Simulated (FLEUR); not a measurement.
# Mn (P6_3/mmc) in FLEUR: further runs

The runs below take Mn through single point, with PBEsol.

All numbers are computed with FLEUR MaX-R8.1 (later development tree); they aren't measurements. Logs are shortened: lines on timing, memory, paths and dates and some standing lists are left out, and cuts for length are marked.

## 1. The structure

The structure is hexagonal, space group P6_3/mmc (No. 194). Conventional cell: a = 2.484 Å, b = 2.484 Å, c = 4.026 Å, α = 90.00°, β = 90.00°, γ = 120.00°. Mn (site symmetry -6m2) is surrounded by 12 Mn at 2.47 to 2.48 Å.

This isn't the form of Mn at room conditions, which is a 58-atom cubic cell.

## 2. Single point, PBEsol, collinear spin, ferromagnetic start

The input, inp.xml:

```xml
<?xml version="1.0" encoding="UTF-8" standalone="no"?>
<fleurInput fleurInputVersion="0.39">
   <comment>
      Mn                                                                                                  
   </comment>
   <calculationSetup>
      <cutoffs Kmax="4.67" Gmax="14.5" GmaxXC="14.5" numbands="0"/>
      <scfLoop itmax="60" minDistance="0.00001" maxIterBroyd="15" imix="Anderson" alpha="0.05" precondParam="0.0" spinf="2.0" sdNocoIR="T"/>
      <coreElectrons ctail="T" frcor="F" kcrel="0" coretail_lmax="0"/>
      <xcFunctional name="PBEs" relativisticCorrections="F"/>
      <magnetism jspins="2"/>
      <soc l_soc="F" theta="0.0" phi="0.0" spav="F"/>
      <expertModes spex="0" secvar="F"/>
      <geometryOptimization l_f="T" forcealpha="1.0" forcemix="BFGS" epsdisp="0.0005" epsforce="0.0002"/>
      <ldaU l_linMix="F" mixParam="0.05" spinf="1.0"/>
   </calculationSetup>
   <cell>
      <bzIntegration valenceElectrons="30.0" mode="hist" fermiSmearingEnergy="0.00183747">
         <kPointListSelection listName="default-1"/>
         <!-- k-points included here -->
         <xi:include xmlns:xi="http://www.w3.org/2001/XInclude" href="kpts.xml"> </xi:include>
      </bzIntegration>
      <!-- symmetry operations included here -->
      <xi:include xmlns:xi="http://www.w3.org/2001/XInclude" href="sym.xml"> </xi:include>
      <bulkLattice scale="1.0">
         <bravaisMatrix>
            <row-1>    4.6934102967661460     0.0000000000000000     0.0000000000000000</row-1>
            <row-2>   -2.3467051484775592     4.0646125474684043     0.0000000000000000</row-2>
            <row-3>    0.0000000000000000     0.0000000000000000     7.6084058742338971</row-3>
         </bravaisMatrix>
      </bulkLattice>
   </cell>
   <atomSpecies>
      <species name="Manganese 4.000" element="Mn" atomicNumber="25">
         <mtSphere radius="2.1" gridPoints="715" logIncrement="0.017"/>
         <atomicCutoffs lmax="9" lnonsphr="9"/>
         <electronConfig flipSpins="F">
            <coreConfig>(1s1/2) (2s1/2) (2p1/2) (2p3/2)</coreConfig>
            <valenceConfig>(3s1/2) (3p1/2) (3p3/2) (4s1/2) (3d3/2) (3d5/2)</valenceConfig>
            <stateOccupation state="(3d3/2)" spinUp="1.5" spinDown="0.5"/>
            <stateOccupation state="(3d5/2)" spinUp="3.0" spinDown="0.0"/>
         </electronConfig>
         <energyParameters s="4" p="4" d="3" f="4"/>
         <lo type="SCLO" l="0" n="3" eDeriv="0"/>
         <lo type="SCLO" l="1" n="3" eDeriv="0"/>
         <lo type="SCLO" l="1" n="3" eDeriv="1"/>
         <lo type="SCLO" l="2" n="3" eDeriv="2"/>
         <lo type="SCLO" l="3" n="4" eDeriv="2"/>
      </species>
   </atomSpecies>
   <atomGroups>
      <atomGroup species="Manganese 4.000">
         <relPos label="                   1">1.000/3.000 -1.000/3.000 1.000/4.000</relPos>
         <relPos label="                   2">-1.000/3.000 1.000/3.000 -1.000/4.000</relPos>
         <force calculate="T" relaxXYZ="TTT"/>
      </atomGroup>
   </atomGroups>
   <output dos="F" band="F" slice="F">
      <checks vchk="F" cdinf="F"/>
      <bandDOS minEnergy="-.5*Htr" maxEnergy="0.5*Htr" sigma="0.015" storeEVData="T"/>
      <vacuumDOS vacdos="F" integ="F" star="F" nstars="0" locx1="0.0" locy1="0.0" locx2="0.0" locy2="0.0" nstm="0" tworkf="0.0"/>
      <unfoldingBand unfoldBand="F" supercellX="1" supercellY="1" supercellZ="1"/>
      <plotting iplot="0" polar="F">
         <plot TwoD="T" vec1="  1.0  0.0  0.0" vec2="  0.0  1.0  0.0" vec3="  0.0  0.0  1.0" zero="  0.0  0.0  0.0" file="plot"/>
      </plotting>
      <chargeDensitySlicing numkpt="0" minEigenval="0.0" maxEigenval="0.0" nnne="0" pallst="F"/>
      <specialOutput eonly="F"/>
      <moessbauerParams electricFieldGradient="T" isomerShift="T" coreHyperfine="T" valenceHyperfine="T"/>
      <magneticCircularDichroism mcd="F" energyLo="-10.0" energyUp="0.0"/>
   </output>
  <!-- We include the file relax.xml here to enable relaxations (see documentation) -->
  <xi:include xmlns:xi="http://www.w3.org/2001/XInclude" href="relax.xml"> <xi:fallback/> </xi:include>
</fleurInput>
```

The input, crystal.txt:

```
Mn
&input cartesian=F /
2.4836457705  0.0000000000  0.0000000000
-1.2418228853  2.1509003313  0.0000000000
0.0000000000  0.0000000000  4.0261950000
1.8897261246
1.0 1.0 1.0

2
25 0.3333333334  0.6666666668  0.2500000000 : 4.000
25 0.6666666668  0.3333333334  0.7500000000 : 4.000

&kpt div1=12 div2=12 div3=7 gamma=T /
```

Potentials or basis: all-electron, FLAPW.

On the command line:

```bash
inpgen -f crystal.txt -profile fastHighL
# inp.xml edited to the form shown
fleur_MPI
```

The program printed:

```text
Welcome to FLEUR        (www.flapw.de)
      MaX-Release 8.1          (www.max-centre.eu)

 ========== k-point set info ==========
 Selected k-point list: default-1
 k-point list type: mesh
 12 x 12 x 7
 Number of k points: 76

 ------------Calculation Setup---------------------------
 Number of MPI-tasks      :            1
 Number of PE/node        :            1
 Number of OMP-threads    :            1
 Most efficient MPI parallelization for:
           1           2           4          19          38          76
 Additional eigenvalue parallelization possible
 Number of basis functions:          334
 Approximate size of matrices (H+S) per k-point:         0.002 GB
 --------------------------------------------------------
 Iteration:     1   Distance:      45.66129037 me/bohr^3
 Iteration:     2   Distance:      43.12535411 me/bohr^3
 Iteration:     3   Distance:      20.32433627 me/bohr^3
 Iteration:     4   Distance:      33.63491706 me/bohr^3
 Iteration:     5   Distance:      19.97835507 me/bohr^3
 Iteration:     6   Distance:      19.94781170 me/bohr^3
 Iteration:     7   Distance:      19.44739371 me/bohr^3
 Iteration:     8   Distance:      13.56481649 me/bohr^3
 Iteration:     9   Distance:      12.59397883 me/bohr^3
 Iteration:    10   Distance:      12.95255185 me/bohr^3
[... 16 lines left out ...]
 Iteration:    27   Distance:       0.00599454 me/bohr^3
 Iteration:    28   Distance:       0.00018609 me/bohr^3
 Iteration:    29   Distance:       0.00133409 me/bohr^3
 Iteration:    30   Distance:       0.00130673 me/bohr^3
 Iteration:    31   Distance:       0.00077615 me/bohr^3
 Iteration:    32   Distance:       0.00021947 me/bohr^3
 Iteration:    33   Distance:       0.00005226 me/bohr^3
 Iteration:    34   Distance:       0.00001830 me/bohr^3
 Iteration:    35   Distance:       0.00001545 me/bohr^3
 Iteration:    36   Distance:       0.00000280 me/bohr^3

 ********************************************************************
 Run finished successfully
 Stop message:
   Structural relaxation: Done
 ********************************************************************
```

Wall time 4.9 min (1 thread of Arm Neoverse V1, shared host); peak memory 0.07 GiB.

What came out:

* Free energy: -62997.2839 eV
* Band gap on the k mesh: none (metal or under the smearing width)
* Net moment: 0.00 μB per cell
* Valence electrons inside the program's atomic spheres: Mn 13.35 (radii Mn 2.1 bohr)

Levels at points of the mesh, in eV from the Fermi level:
Spin up:
```
           k point  band 11  band 12  band 13  band 14  band 15  band 16  band 17  band 18  band 19  band 20
(0.00, 0.00, 0.00)    -0.97    -0.94    -0.94    -0.47    -0.47     0.07     0.07     0.66     1.64     1.64
(0.00, 0.50, 0.00)    -3.70    -1.37    -1.15    -0.94    -0.42     1.85     1.99     2.07     3.60     5.67
```
Spin down:
| k point | band 11 | band 12 | band 13 | band 14 | band 15 | band 16 | band 17 | band 18 | band 19 | band 20 |
| --- | --- | --- | --- | --- | --- | --- | --- | --- | --- | --- |
| (0.00, 0.00, 0.00) | -0.97 | -0.94 | -0.94 | -0.47 | -0.47 | 0.07 | 0.07 | 0.66 | 1.64 | 1.64 |
| (0.00, 0.50, 0.00) | -3.70 | -1.37 | -1.15 | -0.94 | -0.42 | 1.85 | 1.99 | 2.07 | 3.60 | 5.67 |

Core levels (eV from the Fermi level):
```
atom                                                   levels
1 Mn  1s1/2 -6414.6, 2s1/2 -736.4, 2p1/2 -630.0, 2p3/2 -619.5
2 Mn  1s1/2 -6414.6, 2s1/2 -736.4, 2p1/2 -630.0, 2p3/2 -619.5
```

Caveat: the starting moments collapsed, and a magnetic state may lie lower.

## 3. Single point, PBEsol, collinear spin, ferromagnetic start (atoms moved at random, drawn with an rms of 0.05 Å)

inp.xml, as its differences from that of step 2:

```diff
@@ -34,4 +34,4 @@
       <species name="Manganese 4.000" element="Mn" atomicNumber="25">
-         <mtSphere radius="2.1" gridPoints="715" logIncrement="0.017"/>
-         <atomicCutoffs lmax="9" lnonsphr="9"/>
+         <mtSphere radius="2.1" gridPoints="695" logIncrement="0.017"/>
+         <atomicCutoffs lmax="8" lnonsphr="8"/>
          <electronConfig flipSpins="F">
@@ -52,4 +52,4 @@
       <atomGroup species="Manganese 4.000">
-         <relPos label="                   1">1.000/3.000 -1.000/3.000 1.000/4.000</relPos>
-         <relPos label="                   2">-1.000/3.000 1.000/3.000 -1.000/4.000</relPos>
+         <relPos label="                   1">.3087055000 -.3456472500 .2480825000</relPos>
+         <relPos label="                   2">-.3087055000 .3456472500 -.2480825000</relPos>
          <force calculate="T" relaxXYZ="TTT"/>
```

crystal.txt, as its differences from that of step 2:

```diff
@@ -9,4 +9,4 @@
 2
-25 0.3333333334  0.6666666668  0.2500000000 : 4.000
-25 0.6666666668  0.3333333334  0.7500000000 : 4.000
+25 0.3406365000  0.6766027500  0.2463550000 : 4.000
+25 0.7232255000  0.3678972500  0.7501900000 : 4.000
```

Potentials or basis: all-electron, FLAPW.

On the command line:

```bash
inpgen -f crystal.txt -profile fastHighL
# inp.xml edited to the form shown
fleur_MPI
```

Run time: 21 min. Hardware: 1 thread of Arm Neoverse V1, shared host; peak memory 0.12 GiB.

Results (log left out):

```yaml
Free_energy: -62997.2723 eV
Largest_force: 0.211 eV/Å
Band_gap_on_the_k_mesh: none (metal or under the smearing width)
Net_moment: 0.00 μB per cell
Valence_electrons_inside_the_program's_atomic_spheres: Mn 13.35 (radii Mn 2.1 bohr)
```

Forces in eV/Å, atoms in the order of the input:
```
Mn   0.182  0.105  0.024
Mn  -0.182 -0.105 -0.024
```

Levels at points of the mesh, in eV from the Fermi level:
Spin up:
```tsv
k point	band 12	band 13	band 14	band 15	band 16	band 17	band 18	band 19
(0.00, 0.00, 0.00)	-0.99	-0.89	-0.55	-0.35	-0.12	0.29	0.66	1.39
(0.00, 0.50, 0.00)	-1.29	-1.16	-0.74	-0.42	1.88	1.97	2.04	3.44
(0.50, 0.00, 0.00)	-1.53	-1.34	-1.10	-0.49	1.80	1.93	2.12	3.91
```
Spin down:
```tsv
k point	band 11	band 12	band 13	band 14	band 15	band 16	band 17	band 18	band 19	band 20
(0.00, 0.00, 0.00)	-1.06	-0.99	-0.89	-0.55	-0.35	-0.12	0.29	0.66	1.39	1.84
(0.00, 0.50, 0.00)	-3.82	-1.29	-1.16	-0.74	-0.42	1.88	1.97	2.04	3.44	5.84
(0.50, 0.00, 0.00)	-3.46	-1.53	-1.34	-1.10	-0.49	1.80	1.93	2.12	3.91	5.30
```

Core levels (eV from the Fermi level):
```tsv
atom	levels
1 Mn	1s1/2 -6414.6, 2s1/2 -736.4, 2p1/2 -630.0, 2p3/2 -619.5
2 Mn	1s1/2 -6414.6, 2s1/2 -736.4, 2p1/2 -630.0, 2p3/2 -619.5
```

Caveat: the starting moments collapsed, and a magnetic state may lie lower.
